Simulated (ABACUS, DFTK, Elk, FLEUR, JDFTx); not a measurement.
# Fitting the PBEsol energy curve of Ta

```
Ta
1.0
    -1.65128    1.65128    1.65128
     1.65128   -1.65128    1.65128
     1.65128    1.65128   -1.65128
Ta
1
Direct
  0.00000 0.00000 0.00000
```

The cell was scaled at fixed shape and fractions and run with JDFTx, PseudoDojo-SR-PBEsol-0.4.1-standard with smoothed tails, cutoff 789 eV; PBEsol, k mesh 11 × 11 × 11 on the cell of 1 atom, fermi-dirac occupations of 0.05 eV, no spin polarisation, no spin-orbit coupling. Energies are those that the program minimises, any entropy of the smearing included. For a metal such a mesh isn't converged to the digits shown.

```csv
V (Å³/atom),energy over the lowest row (meV/atom)
16.9297,20.26
17.2899,?
17.6501,0.00
18.0104,4.99
18.3706,18.63
18.7308,40.05
19.0910,68.48
```

Problem. Fit the third-order Birch-Murnaghan form, give V0, B0 and B′, and predict the energy left open.

Solution. With y = (V0/V)^(2/3), E = E0 + (9 V0 B0/16) [(y - 1)³ B′ + (y - 1)² (6 - 4y)]. Least squares through the rows shown give V0 = 17.6390 Å³/atom, E0 = 0.00 meV, B0 = 211.5 GPa (1 eV/Å³ = 160.218 GPa) and B′ = 4.36, with a largest miss of 0.02 meV. At V = 17.2899 the form with these constants gives 4.73 meV; the run gave 4.70 meV an atom. Other set-ups at this level, from all their volumes (Å³/atom, GPa): ABACUS, PseudoDojo NC SR 0.4.1 PBEsol standard, plane waves: V0 17.639, B0 211.6; DFTK, PseudoDojo SR PBEsol 0.4.1 standard (PBEsol): V0 17.638, B0 211.6; Elk, all-electron APW+lo, large basis: V0 17.622, B0 211.5; FLEUR, all-electron, FLAPW: V0 17.621, B0 212.6. Measured modulus: 194 GPa (arxiv:1910.08312), so the fit lies +9.0 % from it. The runs are for a static lattice.

Wall time of the runs, where recorded: PBEsol equation of state in Elk, 2.3 min on 2 threads of Arm Neoverse V1. The hosts were shared, so the times are rough.
